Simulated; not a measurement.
## How settings move the G0W0 gap of MgSe (P6_3mc)

A 4-atom cell of MgSe (P6_3mc) from a materials database, relaxed with r2SCAN; one-shot G0W0 without spin-orbit coupling. Calculated for a static, non-magnetic cell.

```xyz
4
Lattice="4.2227 0.0000 0.0000 -2.1113 3.6570 0.0000 0.0000 0.0000 6.8125" Properties=species:S:1:pos:R:3 pbc="T T T"
Mg    2.1113    1.2190    3.3934
Mg    0.0000    2.4380    6.7996
Se    2.1113    1.2190    5.9739
Se    0.0000    2.4380    2.5676
```

Gaps are read over the mesh points alone. G0W0 here is at a finite number of bands, screening cutoff and k mesh, not at the basis limit.
```csv
start,potentials,frequency model,mesh,empty bands,screening cutoff (eV),Kohn-Sham gap (eV),G0W0 gap (eV),rough cost
r2SCAN,PAW,contour deformation,6×6×2,170,80,3.35,4.37,5 core-minutes
r2SCAN,PAW,contour deformation,6×6×2,395,140,3.35,4.48,27 core-minutes
HSE06,PAW,contour deformation,6×6×2,395,140,3.64,4.63,30 core-minutes
```

The quasiparticle gap on this mesh is 4.48 eV (direct at Γ), against 3.35 eV from r2SCAN: +1.13 eV. Renormalisation factors Z lie between 0.78 and 0.83.

Raising bands and cutoff together moves the gap by +0.11 eV (80 to 140 eV); the last step is still large, so the basis limit isn't reached. Starting from HSE06 (3.64 eV against r2SCAN's 3.35 eV) gives 4.63 eV, +0.15 eV from G0W0@r2SCAN at the same screening cutoff. r2SCAN runs take a wave cutoff of 500 eV.

Hardware used for the timed runs behind this: 2 threads of Arm Neoverse V1. The hosts were shared, and the program was a development build.
